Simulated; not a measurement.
**CaHClO: where the heat goes in a short trajectory**

Level of theory: DFT PBE, scalar-relativistic, plane waves, PAW. Settings: plane waves to 420 eV, k-mesh 2×2×1 (shifted by 0.5, 0.5, 0.0 steps), Fermi–Dirac smearing 0.069 eV. The mesh is coarse. No spin polarisation.

16 atoms start on the lattice sites below (V = 259.5 Å³, 1.02 times the source cell's; static pressure -0.08 GPa, largest force component 0.08 eV/Å) with velocities drawn for 800 K; Nosé–Hoover thermostat aiming at the same temperature, fixed cell, 71 steps of 1 fs.

```
CELL_PARAMETERS angstrom
-1.94773 -3.37357 0.00000
-5.84320 3.37357 0.00000
0.00000 0.00000 -9.87480
ATOMIC_POSITIONS crystal
Ca 0.00000 0.66667 0.99993
Ca 0.50000 0.16667 0.99993
Ca 0.00000 0.33333 0.49993
Ca 0.50000 0.83333 0.49993
H 0.50000 0.50000 0.83306
H 0.00000 0.00000 0.83306
H 0.50000 0.50000 0.33306
H 0.00000 0.00000 0.33306
Cl 0.00000 0.66667 0.68333
Cl 0.50000 0.16667 0.68333
Cl 0.00000 0.33333 0.18333
Cl 0.50000 0.83333 0.18333
O 0.50000 0.50000 0.93188
O 0.00000 0.00000 0.93188
O 0.50000 0.50000 0.43188
O 0.00000 0.00000 0.43188
```

```
t (fs) T (K) kinetic energy (meV/atom) potential energy over the first frame (meV/atom) P with the kinetic part (GPa)
   0.0    800                       96.9                                               0.0                           0.60
   5.0    686                       83.1                                              14.5                           0.23
  10.0    535                       64.8                                              32.6                           0.99
  15.0    398                       48.2                                              50.1                           1.06
  20.0    382                       46.3                                              52.6                           1.73
  25.0    354                       42.9                                              56.2                           1.70
  30.0    337                       40.9                                              58.9                           1.92
  35.0    276                       33.5                                              66.5                           1.64
  40.0    312                       37.8                                              61.9                           1.70
  45.0    375                       45.5                                              55.2                           1.47
  50.0    456                       55.2                                              46.1                           1.56
  55.0    436                       52.9                                              49.8                           1.34
  60.0    355                       43.0                                              61.3                           1.61
  65.0    357                       43.3                                              62.0                           1.38
  70.0    379                       45.9                                              61.8                           1.67
```

T counts 3N − 3 degrees of freedom. Means over every step of the second half, not only the rows shown: T = 356 K, kinetic energy 43.1 meV/atom, potential energy 60.0 meV/atom, P = 1.60 GPa.

Question: Does the potential energy follow equipartition for harmonic vibrations?

Answer: In a harmonic crystal each vibration holds as much potential as kinetic energy on average, here 43.1 meV/atom. The run has 60.0, a ratio of 1.39. All modes start in phase at zero potential energy, and slow ones that pass their first turning point in this window can alone give an excess; anharmonic motion or disorder setting in would add to it. The time step adds a little: a Verlet scheme lowers a mode's mean kinetic energy against its potential energy by the factor 1 − (ωΔt)²/4. So short a run gives a rough mean. T is still well under the temperature that the thermostat aims for.

Question: Split the rise of pressure into the kinetic part and the rest. Can a thermal Grüneisen parameter be estimated?

Answer: The program counts the kinetic part as N k_B T/V = 0.30 GPa. The pressure lies 1.68 GPa over the static one in all, so the forces add 1.38 GPa. For a harmonic mode with ω ∝ V^(−γ) and an amplitude that scales with the cell, the forces add (2γ − 2/3)U/V, which needs no equipartition; when U equals the kinetic energy K, this and the kinetic part 2K/(3V) sum to the Mie–Grüneisen γE_th/V. With U = N × 60.0 meV, γ = 1/3 + V ΔP_forces/(2U) = 1.50, for harmonic vibrations a mean over the modes weighted by their potential energy, for uniform scaling of the cell (in a layered or otherwise anisotropic crystal this differs from γ under hydrostatic pressure). Most solids fall between 1 and 3, and tetrahedral, framework and layered ones often lower; anharmonic motion and pressure swings in a cell of 16 atoms make this value uncertain by tenths or more.

Cost: 1 run of about 3.9 core-minutes (earlier runs that led there not counted), on Intel Xeon Platinum 8259CL (Skylake/Cascade Lake) (shared hosts).